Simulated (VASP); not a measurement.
Runs of VASP 6.6.1 on Al2O3. Symmetry: P-3m1, No. 164, trigonal system. The conventional cell has a = 3.017 Å, b = 3.017 Å, c = 7.575 Å, α = 90.00°, β = 90.00°, γ = 120.00°. Al (site symmetry 3m) has 4 O at 1.68 to 1.84 Å as nearest neighbours. O (site symmetry -3m) is surrounded by 2 Al at 1.68 Å. Around O (site symmetry 3m) lie 3 Al at 1.84 Å. Measurements of this composition are mostly on another form, of space group No. 167.

```tsv
task	level	cell	k mesh	cutoff (eV)	optimiser	gap on the mesh (eV)	pressure (GPa)	relaxed volume (Å³/atom)	largest force (eV/Å)
relaxation of cell and atoms	r2SCAN+rVV10	relaxed	10 × 10 × 4	600	-	3.09	0.0	(a)	-
relaxation of the atoms	r2SCAN	atoms relaxed from: atoms moved at random, drawn with an rms of 0.1 Å	7 × 7 × 3	520	BFGS	2.99	-3.0	-	0.01
relaxation of cell and atoms	r2SCAN	relaxed	10 × 10 × 4	600	-	3.12	0.0	11.57	-
relaxation of cell and atoms	SCAN	relaxed	10 × 10 × 4	600	-	3.09	0.0	11.51	0.02
```

Alike in all rows: potentials or basis VASP PAW PBE potentials, release 64 (Al, O); no spin polarisation; smearing gaussian 0.05 eV.

**Question.** Estimate the missing entries.

**Answer.** (a) 11.22.

Caveats: the PAW data sets were made with another functional, which shifts forces and pressure a little; an odd mesh through Γ misses points on the zone boundary, where band edges often lie (some runs).

Run times: 4 timed runs behind this (inputs of 5 atoms) took 7.2 to 31 min of wall time each, on one MPI rank of Intel Xeon 6975P-C (Granite Rapids). For example: r2SCAN cell relaxation, 7.2 min; SCAN cell relaxation, 8.6 min; r2SCAN relaxation, 29 min. Launch command of the longest: `mpirun -np 1 vasp_std > vasp.out`. This isn't a like-for-like benchmark. The hosts were shared with other jobs, which can slow a run.
